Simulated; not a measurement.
Runs of the program on KBr. Symmetry: Fm-3m, No. 225, cubic system. The conventional cell has a = 6.600 Å, b = 6.600 Å, c = 6.600 Å, α = 90.00°, β = 90.00°, γ = 90.00°. Around Br (site symmetry m-3m) lie 6 K at 3.30 Å. Around K (site symmetry m-3m) lie 6 Br at 3.30 Å.

| task | level | potentials or basis | spin | cell | k mesh | cutoff (eV) | gap on the mesh (eV) | pressure (GPa) | relaxed volume (Å³/atom) |
| --- | --- | --- | --- | --- | --- | --- | --- | --- | --- |
| relaxation of cell and atoms | BLYP | all-electron LAPW, scalar-relativistic | off | relaxed | 7 × 7 × 7 | - | 4.18 | 0.0 | 39.56 |
| relaxation of cell and atoms | RPBE+D3(BJ) | all-electron LAPW, scalar-relativistic | off | relaxed | 7 × 7 × 7 | - | (a) | 0.0 | 27.22 |
| band structure | PBEsol | all-electron LAPW, scalar-relativistic | off | as given | 7 × 7 × 7 | 128 | 4.28 | -0.3 | - |
| band structure | PBEsol | all-electron LAPW, relativistic spinors | SOC, no magnetisation | as given | 5 × 5 × 5 | 128 | 4.12 | -0.3 | - |
| band structure | RPBE | all-electron LAPW, scalar-relativistic | off | as given | 7 × 7 × 7 | 127 | 4.77 | 2.1 | - |
| relaxation of cell and atoms | PBEsol+D3(BJ) | all-electron LAPW, scalar-relativistic | off | relaxed | 7 × 7 × 7 | - | 4.50 | 0.0 | 33.02 |
| relaxation of cell and atoms | LDA | all-electron LAPW, scalar-relativistic | off | relaxed | 7 × 7 × 7 | - | 4.32 | 0.0 | 32.39 |
| elastic constants | LDA | all-electron LAPW, scalar-relativistic | off | as given | 5 × 5 × 5 | 137 | 4.03 | -1.6 | - |
| relaxation of cell and atoms | BLYP+D4 | all-electron LAPW, scalar-relativistic | off | relaxed | 7 × 7 × 7 | - | 4.38 | 0.0 | 36.61 |
| relaxation of cell and atoms | RPBE+D4 | all-electron LAPW, scalar-relativistic | off | relaxed | 7 × 7 × 7 | - | 4.59 | 0.0 | (b) |

Alike in all rows: smearing fermi-dirac 0.05 eV; basis error allowed 0.001 eV/atom.

Task: Estimate the missing entries.

Result: (a) 5.66; (b) 38.49.

Caveats: an odd mesh through Γ misses points on the zone boundary, where band edges often lie (some runs); the volume moved by +10 % from the deposited cell, more than functionals usually miss (some runs); the volume moved by over 15 % (some runs); the volume moved by -24 % from the deposited cell, more than functionals usually miss (some runs).

A k mesh can miss the band edges, and rows without SOC leave out spin-orbit coupling on Br.

Runs at the PBE level aren't shown here.

Time and hardware: 10 timed runs behind this (inputs of 2 atoms) needed 3.7 to 18 s of wall time each (median 7.9 s), on one thread of Arm Neoverse V2 or Intel Xeon Platinum 8488C (Sapphire Rapids). Of these: RPBE band structure, 3.7 s; BLYP+D4 cell relaxation, 6 s; RPBE+D4 cell relaxation, 7.8 s; LDA cell relaxation, 8.1 s; RPBE+D3(BJ) cell relaxation, 8.6 s; PBEsol band structure with spin-orbit coupling, 18 s. Launch command: `dft run input.yaml --threads 1 --pin off --max-ram 3072MiB --backend cpu --events-out ev --progress --plain --runs-dir out`. The times give a sense of scale, and aren't a controlled comparison. The hosts were shared with other jobs. The program was a development build.
